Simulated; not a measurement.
VCl2O (Immm); volume scaled by 0.8.

```xyz
4
Lattice="-1.6329 1.6905 6.0754 1.6329 -1.6905 6.0754 1.6329 1.6905 -6.0754" Properties=species:S:1:pos:R:3 pbc="T T T"
V     0.0000    1.6905    0.0000
Cl    0.0000    0.0000    7.6208
Cl    0.0000    0.0000    4.5301
O     0.0000    0.0000    0.0000
```

The reference geometry is a structure from the Materials Project; nothing is relaxed.

Settings: PBE, 8×8×8 k mesh, Fermi–Dirac smearing of 0.05 eV. LAPW is all-electron LAPW. Site moments are integrated in spheres about the atoms. Start moments (μB): V1 2.

The self-consistent cycle went as follows.

| iteration | Harris–Foulkes energy less the last (meV) | density residual (eV) | M (μB) | ∫|m| (μB) |
| --- | --- | --- | --- | --- |
| 1 | -2566.675 | 7.7e+00 | 0.9999 | 1.2065 |
| 2 | -306.837 | 2.2e+00 | 0.9999 | 1.3239 |
| 3 | -4.904 | 6.3e-01 | 0.9954 | 1.2535 |
| 4 | 63.216 | 7.9e-02 | 0.9995 | 1.2872 |
| 5 | -3.453 | 4.1e-02 | 0.9981 | 1.2265 |
| 6 | -5.882 | 3.4e-02 | 0.9971 | 1.2344 |
| 7 | 0.437 | 7.4e-04 | 0.9951 | 1.2036 |
| 8 | 0.250 | 4.1e-04 | 0.9930 | 1.1988 |
| 9 | 0.192 | 2.1e-04 | 0.9927 | 1.1938 |
| 10 | 0.028 | 5.6e-04 | 0.9925 | 1.1919 |
| 11 | 0.043 | 2.7e-05 | 0.9919 | 1.1854 |
| 12 | -0.003 | 5.3e-06 | 0.9911 | 1.1791 |
| 13 | 0.000 | 4.2e-07 | 0.9906 | 1.1772 |
| 14 | 0.000 | 4.7e-08 | 0.9905 | 1.1769 |
| 15 | 0.000 | 6.5e-09 | 0.9905 | 1.1768 |
| 16 | 0.000 | 2.2e-10 | 0.9905 | 1.1768 |

Site moments (μB): V1 0.78, Cl2 0.01, Cl3 0.01, O4 -0.06. Cell moment 0.99 μB.

The runs typed with the search for lower states off end where their start leads. None of this fixes the real material's magnetic order: only patterns that fit the cell were computed, at zero temperature, with a functional that can overstate moments.

Timing: the run behind this (4 atoms in its input) took 3.8 min of wall time on 2 threads of Arm Neoverse V1, with a peak memory of 1.9 GiB. Launch command: `dft run input.yaml --threads 2 --pin off --max-ram 6144MiB --backend cpu --events-out ev --progress --plain --runs-dir out`. The host was shared with other jobs. The program was a development build.
